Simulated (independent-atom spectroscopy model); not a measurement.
**Simulated characterisation of Mg₂Ni₃P**

Density 5.624 g/cm³ (from a DFT-relaxed cell); formula mass 256 g/mol; mass fractions Mg 19.0 %, Ni 68.9 %, P 12.1 %.

**Neutron scattering length density.** Computed from tabulated neutron scattering lengths and cross sections; absorption goes as the wavelength, and magnetic scattering is left out.

Wavelength 6 Å.

```
Scattering length density                                : 6.20 × 10⁻⁶ Å⁻²
Critical q                                               : 0.0176 Å⁻¹
Absorption coefficient                                   : 0.609 cm⁻¹
Incoherent coefficient                                   : 0.209 cm⁻¹
N × coherent cross section (no crystal structure)        : 0.669 cm⁻¹
1/e length, absorption and incoherent                    : 12.2 mm
X-ray scattering length density at Cu Kα (rₑNΣf₁, Henke) : 42.8 × 10⁻⁶ Å⁻²
```

**Ion backscattering.** Calculated for a thin film: kinematic factor at the mean atomic weight, Rutherford cross section in the laboratory frame with L'Ecuyer screening, area = atoms × cross section. Energy loss, isotope splitting and nuclear resonances are left out, resolution is ideal, and atoms about as light as the ion give no peak.

Conditions: 1.5 MeV ⁴He ions, scattering angle 165°.

```
energy (keV)  assignment  relative intensity  kinematic factor  cross section (b/sr)
         780          Mg                11.8            0.5202                 0.325
         900           P                 9.4            0.5999                 0.518
        1147          Ni               100.0            0.7645                  1.84
```
